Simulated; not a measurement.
Elastic constants of TaRu at 8 GPa (stress–strain coefficients): input and output

Theory: DFT PBEsol, scalar-relativistic, plane waves, PAW.

Launched with:
```bash
dft run input.yaml --threads 1 --pin off --max-ram 3072MiB --backend cpu --events-out ev --progress --plain --runs-dir out
```

Input (bare energies are in eV):
```yaml
crystal:
  lattice:
    - [3.1128577531, 0.0, 0.0]
    - [0.0, 3.1128577531, 0.0]
    - [0.0, 0.0, 3.1128577531]
  atoms:
    - { symbol: Ta, position: [0.5, 0.5, 0.5] }
    - { symbol: Ru, position: [0.0, 0.0, 0.0] }
basis:
  ecutwfc: 420
kpoints:
  mp_grid: { grid: [14, 14, 14] }
hamiltonian:
  xc: pbesol
scf:
  occupations: { method: fermi_dirac, width: 0.15 }
output:
  forces: true
  stress: true
  eigenvalues: true
elastic:
  mode: relaxed_ion
  amplitude: 0.005
```

From the output:
```
--- Elastic constants: 2 strain directions × 4 members + reference (group order 48) ---
  dense FFT box of the reference and of every strained cell: 24×24×24
  strains applied: 11, 23; error gains: componentwise 1.00 (the most a stress slope's error grows in a printed constant), spectral 1.73 (1 for all six strains in a standard setting)
  C = ∂σ_k/∂η_j (tension-positive GPa; Voigt order 11 22 33 23 13 12):
       229.174    339.984    339.984     -0.000     -0.000     -0.000
       339.984    229.174    339.984     -0.000     -0.000     -0.000
       339.984    339.984    229.174     -0.000     -0.000     -0.000
        -0.000     -0.000     -0.000     99.792      0.000      0.000
         0.000      0.000     -0.000      0.000     99.792      0.000
         0.000     -0.000      0.000      0.000      0.000     99.792
  reference stress σ⁰ (GPa):     -8.000     -8.000     -8.000      0.000     -0.000      0.000
  C* (energy form; C + prestress term) asymmetry max|C*_kj − C*_jk| = 5.684e-14 GPa — a small one proves nothing (zero by symmetry where the batch's group is 432, −43m or m−3m); a large one is finite-difference/SCF noise where every solve ...
  moduli (Voigt/Reuss/Hill, GPa): K = 303.05/303.05/303.05   G = 37.71/-828.48/-395.38   E = -2098.99   ν = 1.654
  mechanically stable: NO (min eigenvalue of sym C = -110.81 GPa)
  strain η (Voigt 11):  stress-route row diagonal C_11 = 229.17 GPa, energy-path curvature d²(F+E_count+ΔE)/dδ²/Ω₀ = 229.15 GPa
    cells at ±δ against ±2δ: C11 229.96 and 232.33 GPa, apart by 0.70 % of the column's largest entry
         δ    σ_11 (GPa) F (eV) n_scf n_hpsi n_pw
    -1.000e-2     -10.4573      -15623.5795158       9  111109    608   relax 0 steps, max|allowed force component| 1.58e-30 eV/Å
    -5.000e-3      -9.1826      -15623.5887515       5   94475    624   relax 0 steps, max|allowed force component| 4.54e-30 eV/Å
     5.000e-3      -6.8830      -15623.6038333       5   94438    624   relax 0 steps, max|allowed force component| 4.54e-30 eV/Å
     1.000e-2      -5.8107      -15623.6098060       7   90937    624   relax 0 steps, max|allowed force component| 6.31e-30 eV/Å
  strain η (Voigt 23):  stress-route row diagonal C_44 = 99.79 GPa, energy-path curvature d²(F+E_count+ΔE)/dδ²/Ω₀ = 103.77 GPa
    cells at ±δ against ±2δ: C44 99.79 and 99.77 GPa, apart by 0.01 % of the column's largest entry
         δ    σ_23 (GPa) F (eV) n_scf n_hpsi n_pw
    -1.000e-2      -0.9977      -15623.5958538       8  186377    624   relax 0 steps, max|allowed force component| 5.68e-29 eV/Å
    -5.000e-3      -0.4989      -15623.5965863       3  124586    624   relax 0 steps, max|allowed force component| 1.26e-29 eV/Å
     5.000e-3       0.4989      -15623.5965863       3  123113    624   relax 0 steps, max|allowed force component| 1.26e-29 eV/Å
     1.000e-2       0.9977      -15623.5958538       8  157659    624   relax 0 steps, max|allowed force component| 1.25e-28 eV/Å
```

Time: 110 s on 1 thread of Arm Neoverse V1, on a shared host, peak memory 0.52 GiB.

In a metal, frequencies and elastic constants depend on the k mesh and the smearing, soft modes and shear constants most. Spin–orbit coupling is left out, which can shift energies with elements as heavy as these. Other phases may be more stable at this pressure.

As the tensor has a negative eigenvalue, the Reuss and Hill moduli of a polycrystal, and E and ν formed from them, have no physical meaning here.